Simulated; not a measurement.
An input for Ni

System: Ni, an experimental structure (space group Fm-3m); the cell holds 1 atom. The computed pressure is over 10 GPa in size, so the cell is far from the computed equilibrium volume. Source: COD entry 2102254; it may be a high-temperature, high-pressure or metastable form.

These are results of an electronic-structure code, DFT, PBEsol, PAW, plane waves, scalar-relativistic, not measurements.

```yaml
crystal:
  lattice:
    - [0.0, 1.77755, 1.77755]
    - [1.77755, 0.0, 1.77755]
    - [1.77755, 1.77755, 0.0]
  atoms:
    - { symbol: Ni, position: [0.0, 0.0, 0.0], spin: 2.0 }
magnetization:
  spin_polarized: true
hamiltonian:
  xc: pbesol
  pseudopotentials: { kind: paw }
basis:
  ecutwfc: 420
kpoints:
  mp_grid: { grid: [14, 14, 14] }
scf:
  occupations: { method: gaussian, width: 0.05 }
  lower_state_search: "off"
  mixing: { algorithm: pulay2 }
output:
  forces: true
  stress: true
```

With one magnetic atom in the cell its copies can only be parallel; orders in a larger cell may lie lower. Only one magnetic start was run, with no search, so the state need not be the lowest.

Launched as:
```sh
dft run input.yaml --threads 2 --pin off --max-ram 5120MiB --backend cpu --events-out ev --progress --plain --runs-dir out
```

Machine: 2 threads of Arm Neoverse V2, on a shared host.

Q: Does the program run this input?

A: No, it refuses it: YAML parse error: error: line 20 column 24: unknown variant `pulay2`, expected one of auto, anderson, broyden, msr1 [...]

Q: What has to change?

A: The fault: unknown mixer pulay2. Name one of the mixers that the message lists, or leave the key out. Without it the same cell converges in 11 iterations, spin-polarised, site moments Ni1 0.72 μB, total 0.68 μB per cell, no gap on the k-mesh.
